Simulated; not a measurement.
Runs of the program on WS2 (Tungstenite). The structure is hexagonal, space group P6_3/mmc (No. 194). Conventional cell: a = 3.180 Å, b = 3.180 Å, c = 12.500 Å, α = 90.00°, β = 90.00°, γ = 120.00°. W (site symmetry -6m2) has 6 S at 2.41 Å as nearest neighbours. Around S (site symmetry 3m) lie 3 W at 2.41 Å.

| task | level | spin | cell | k mesh | smearing | points for each segment of the path | gap on the mesh (eV) | pressure (GPa) | relaxed volume (Å³/atom) | largest force (eV/Å) |
| --- | --- | --- | --- | --- | --- | --- | --- | --- | --- | --- |
| single point | PBE | off | as given | 10 × 10 × 3 | gaussian 0.05 eV | - | 1.12 | 2.3 | - | 0.13 |
| band structure | PBE | SOC, no magnetisation | as given | 7 × 7 × 3 | fermi-dirac 0.05 eV | 14 | (b) | 2.2 | - | 0.12 |
| single point | LDA | off | as given | 10 × 10 × 3 | gaussian 0.02 eV | - | 1.04 | -5.6 | - | 0.36 |
| relaxation of cell and atoms | PBEsol+D4 | off | relaxed | 10 × 10 × 3 | fermi-dirac 0.05 eV | - | 0.84 | 0.0 | 16.93 | - |
| relaxation of cell and atoms | BLYP+D4 | off | relaxed | 10 × 10 × 3 | fermi-dirac 0.05 eV | - | 0.91 | 0.0 | 17.64 | - |
| relaxation of cell and atoms | revPBE | off | relaxed | 10 × 10 × 3 | fermi-dirac 0.05 eV | - | 1.90 | 0.0 | 26.22 | - |
| single point | PBE | off | as given | 10 × 10 × 3 | gaussian 0.011 eV | - | 1.12 | 2.3 | - | 0.13 |
| band structure | LDA | off | as given | 10 × 10 × 3 | fermi-dirac 0.05 eV | 14 | 1.04 | -5.6 | - | 0.36 |
| band structure | revPBE | off | as given | 10 × 10 × 3 | fermi-dirac 0.05 eV | 14 | (a) | 4.2 | - | 0.18 |
| relaxation of cell and atoms | BLYP+D3(BJ) | off | relaxed | 10 × 10 × 3 | fermi-dirac 0.05 eV | - | 0.84 | 0.0 | 17.28 | - |
| relaxation of cell and atoms | LDA | off | relaxed | 10 × 10 × 3 | fermi-dirac 0.05 eV | - | 0.90 | 0.0 | 17.16 | - |
| relaxation of cell and atoms | PBEsol+D3(BJ) | off | relaxed | 10 × 10 × 3 | fermi-dirac 0.05 eV | - | 0.72 | 0.0 | 16.48 | - |

Alike in all rows: potentials or basis built-in PAW; cutoff (eV) 420.

Estimate the missing entries.

(a) 1.16; (b) 1.09.

Caveats: spin-orbit coupling is left out, which moves the levels of the heavy elements (some runs); odd divisions of the mesh miss points on the zone boundary, where band edges often lie, so the gap on the mesh can be too wide (some runs); the PAW data sets come from PBE, with cores solved anew for the run's functional, which leaves a small shift of forces and pressure (some runs); the plane-wave basis is chosen anew once the cell has moved, so the energies of steps on either side of that aren't comparable (some runs); this functional lacks dispersion, which binds the layers, so the pressure and a relaxed spacing across them are unreliable (some runs); the k mesh misses the band edges, so the gap on the mesh is wider than the one along the path (some runs); the volume moved by over 15 % (some runs).

A k mesh can miss the band edges, and rows without SOC leave out spin-orbit coupling on W.

Run times: 12 timed runs behind this (inputs of 6 atoms) took 5.7 s to 3.5 min of wall time each (median 38 s), on 2 threads of Intel Xeon at 2.5 GHz (Skylake/Cascade Lake). Of these: LDA single point, 5.9 s; LDA band structure, 22 s; BLYP+D3(BJ) cell relaxation, 37 s; LDA cell relaxation, 46 s; PBEsol+D3(BJ) cell relaxation, 56 s; PBE band structure with spin-orbit coupling, 3.5 min. Launch command: `dft run input.yaml --threads 2 --pin off --max-ram 5632MiB --backend cpu --events-out ev --progress --plain --runs-dir out`. Each time covers all that its run computed. The hosts were shared, so the times are rough. The program was a development build.
